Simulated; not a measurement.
The system is HCl.

```xyz
2
Lattice="0.0000 2.6750 2.8550 2.5150 0.0000 2.8550 2.5150 2.6750 0.0000" Properties=species:S:1:pos:R:3 pbc="T T T"
Cl    2.5150    2.6750    2.8550
H     0.0000    0.0000    0.0000
```

Base run:

| Property | Result |
| --- | --- |
| Program | unnamed code |
| Functional | HSE06 form with a typed share of exact exchange |
| Potentials or basis | built-in PAW |
| Cutoff | 420 eV (not typed: the program's choice for these potentials) |
| k mesh | 5 × 5 × 5 |
| Occupations | fermi-dirac, width 0.05 eV |
| Spin | no spin polarisation |

Its results: band gap on the k mesh 0.68 eV, direct; pressure -10.7 GPa.

The run is repeated on the same cell with these changes: screening (1/å) from 0.15 to 0.4. What comes out?

Band gap on the k mesh 0.31 eV, direct; pressure -10.3 GPa.

Caveats: odd divisions of the mesh miss points on the zone boundary, where band edges often lie, so the gap on the mesh can be too wide; the PAW data sets come from PBE, with cores solved anew for the run's functional, which leaves a small shift of forces and pressure; the thresholds are loose for stress.

A k mesh can miss the band edges.

Time and hardware: of two timed runs behind this (inputs of 2 atoms), the shorter needed 20 s of wall time and the longer 21 s, on 2 threads of Intel Xeon Platinum 8259CL (Skylake/Cascade Lake). The hosts were shared, so the times are rough. The program was a development build.
